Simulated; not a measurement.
## SiNi₂: one atom moved along a line

The calculation used DFT PBEsol, scalar-relativistic, plane waves, PAW. Cutoff 420 eV, Γ-centred 12×12×10 k-points, Gaussian smearing of 0.15 eV. No spin polarisation. A magnetic state may lie lower. Energies are free energies at this smearing, counted from the undisturbed cell; pressure is positive in compression.

The starting cell (relaxed at this level; it needn't be the usual structure):

```
Si Ni
1.0
     3.86846    0.00000    0.00000
    -1.93423    3.35019    0.00000
     0.00000    0.00000    4.91699
Si Ni
2 4
Cartesian
  0.0000 2.2335 3.6877
  1.9342 1.1167 1.2292
  0.0000 0.0000 0.0000
  0.0000 0.0000 2.4585
  0.0000 2.2335 1.2292
  1.9342 1.1167 3.6877
```

Atom 5 (Ni) is moved by x along the Cartesian unit vector (-0.866, -0.500, 0.000); the cell and all other atoms stay fixed. The cell is metallic on the mesh throughout.

```csv
x (Å),ΔE (meV/cell)
-0.2000,266.6
-0.1200,95.7
0.0000,0.0
0.1600,184.0
```

(1) Predict the force along x on the moved atoms (eV/Å) at each point.

Results:

(1)
```csv
x (Å),force along x on the moved atoms (eV/Å)
-0.2000,2.69
-0.1200,1.59
0.0000,0.00
0.1600,-2.40
```

Cost: 4 runs of about 3.3 core-minutes in all, on Arm Neoverse V2 (shared hosts).